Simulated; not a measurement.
LiPb:

```xyz
2
Lattice="2.4935 1.4396 2.0627 -2.4935 1.4396 2.0627 0.0000 -2.8792 2.0627" Properties=species:S:1:pos:R:3 pbc="T T T"
Pb    0.0000    0.0000    0.0000
Li    0.0000    0.0000    3.0940
```

- Program: an electronic-structure code
- Task: relaxation of cell and atoms
- Functional: LDA
- Potentials or basis: built-in PAW
- Cutoff: 420 eV (not typed: the program's choice for these potentials)
- k mesh: 8 × 8 × 8
- Occupations: fermi-dirac, width 0.05 eV
- Spin: no spin polarisation

At the start: volume 22.21 Å³/atom.

Where does the relaxation end?

It ends after 7 steps and the volume is 20.73 Å³/atom (-6.7 %); space group Pm-3m (No. 221, to 0.05 Å).

The path:
| step | energy change (eV) | largest force (eV/Å) | volume (Å³) |
| --- | --- | --- | --- |
| 1 | 0.0000 | 0.0000 | 44.43 |
| 2 | -0.0215 | 0.0000 | 40.78 |
| 3 | -0.0230 | 0.0000 | 41.57 |
| 4 | -0.0230 | 0.0000 | 41.50 |
| 5 | -0.0230 | 0.0000 | 41.46 |
| 6 | -0.0231 | 0.0000 | 41.47 |
| 7 | -0.0228 | 0.0000 | 41.47 |

Final structure:
```yaml
crystal:
  lattice:
    - [2.44644, 1.41245, 2.00013]
    - [-2.44644, 1.41245, 2.00013]
    - [0.00000, -2.82490, 2.00013]
  atoms:
    - { symbol: Pb, position: [0.00000, 0.00000, 0.00000] }
    - { symbol: Li, position: [0.50000, 0.50000, 0.50000] }
```

Caveat: the plane-wave basis is chosen anew once the cell has moved, so the energies of steps on either side of that aren't comparable; the PAW data sets come from PBE, with cores solved anew for the run's functional, which leaves a small shift of forces and pressure.

Time and hardware: the LDA cell relaxation behind this (2 atoms in its input) took 4.1 s (wall time) on 2 threads of Intel Xeon 6975P-C (Granite Rapids), with a peak memory of 0.37 GiB. Command: `dft run input.yaml --threads 2 --pin off --max-ram 5632MiB --backend cpu --events-out ev --progress --plain --runs-dir out`. The host was shared, so the time is rough. The program was a development build.
